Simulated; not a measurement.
**MnSe: the effect of functional**

Crystal: MnSe.

```
Se Mn
1.0
     0.00000    2.92927    2.92927
     2.92927    0.00000    2.92927
     2.92927    2.92927    0.00000
Se Mn
1 1
Direct
  0.75000 0.75000 0.75000
  0.00000 0.00000 0.00000
```

The cell isn't the ideal one: volume scaled by 1.02.

Alike in all runs:

| Item | Value |
| --- | --- |
| Program | unnamed code |
| Task | single point |
| Potentials or basis | built-in PAW |
| k mesh | 8 × 8 × 8 |
| Occupations | fermi-dirac, width 0.05 eV |
| Spin | collinear spin, ferromagnetic start |
| Starting moments | [0.0, 4.0] μB |

```tsv
functional	cutoff	pressure (GPa)	moment (μB)
LDA	420 eV (not typed: the program's choice for these potentials)	?	?
PBE	420 eV (not typed: the program's choice for these potentials)	1.6	4.92
PBEsol	420 eV (not typed: the program's choice for these potentials)	-1.2	4.90
r2SCAN	500 eV (not typed: the program's choice for these potentials)	1.9	5.00
```

Question: What does the run with functional LDA give?

Answer: Pressure -3.8 GPa; moment 4.84 μB.

Caveats: a cell with one magnetic atom can't hold antiferromagnetic order, which such compounds often take; the PAW data sets come from PBE, with cores solved anew for the run's functional, which leaves a small shift of forces and pressure (some runs); the magnetic or orbital state may not be the lowest (some runs).

Wall time of the runs with 2 atoms in the input: PBE single point, 5 s; PBEsol single point, 5.2 s; LDA single point, 5.5 s; r2SCAN single point, 14 s. They ran on 2 threads of Arm Neoverse V1. Launch command: `dft run input.yaml --threads 2 --pin off --max-ram 5632MiB --backend cpu --events-out ev --progress --plain --runs-dir out`. This isn't a like-for-like benchmark. The hosts were shared with other jobs. The program was a development build.
